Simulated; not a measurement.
Input and command of a plane-wave DFT calculation:

```yaml
crystal:
  lattice:
    - [2.3795714516, 1.3738462181, 4.331635813]
    - [-2.3795714516, 1.3738462181, 4.331635813]
    - [0.0, -2.7476924363, 4.331635813]
  atoms:
    - { symbol: Al, position: [0.8486210595, 0.8625375915, 0.8376099432] }
    - { symbol: Al, position: [0.6480834301, 0.6480834301, 0.6480834301] }
    - { symbol: Al, position: [0.1480834301, 0.1480834301, 0.1480834301] }
    - { symbol: Al, position: [0.3519165699, 0.3519165699, 0.3519165699] }
    - { symbol: O, position: [0.0563854984, 0.4436145016, 0.75] }
    - { symbol: O, position: [0.75, 0.0563854984, 0.4436145016] }
    - { symbol: O, position: [0.4436145016, 0.75, 0.0563854984] }
    - { symbol: O, position: [0.9436145016, 0.5563854984, 0.25] }
    - { symbol: O, position: [0.25, 0.9436145016, 0.5563854984] }
    - { symbol: O, position: [0.5563854984, 0.25, 0.9436145016] }
basis:
  ecutwfc: 500
kpoints:
  mp_grid: { grid: [6, 6, 6] }
hamiltonian:
  xc: r2scan
scf:
  occupations: { method: gaussian, width: 0.05 }
output:
  forces: true
  stress: true
  eigenvalues: true
```

```bash
dft run input.yaml --threads 2 --pin off --max-ram 5120MiB --backend cpu --events-out ev --progress --plain --runs-dir out
```

Processor: AMD EPYC 9R45 96-Core Processor (Zen 5), 2 threads, on a host shared with other jobs.

**Question.** How long does it run, and how much memory does it take?

**Answer.** About 14 s on 2 threads of AMD EPYC 9R45 96-Core Processor (Zen 5), with other jobs on the host, peak memory 0.78 GiB. It solves 34 bands at 112 k points (the mesh reduced by symmetry) with about 2169 plane waves, in 8 SCF iterations.
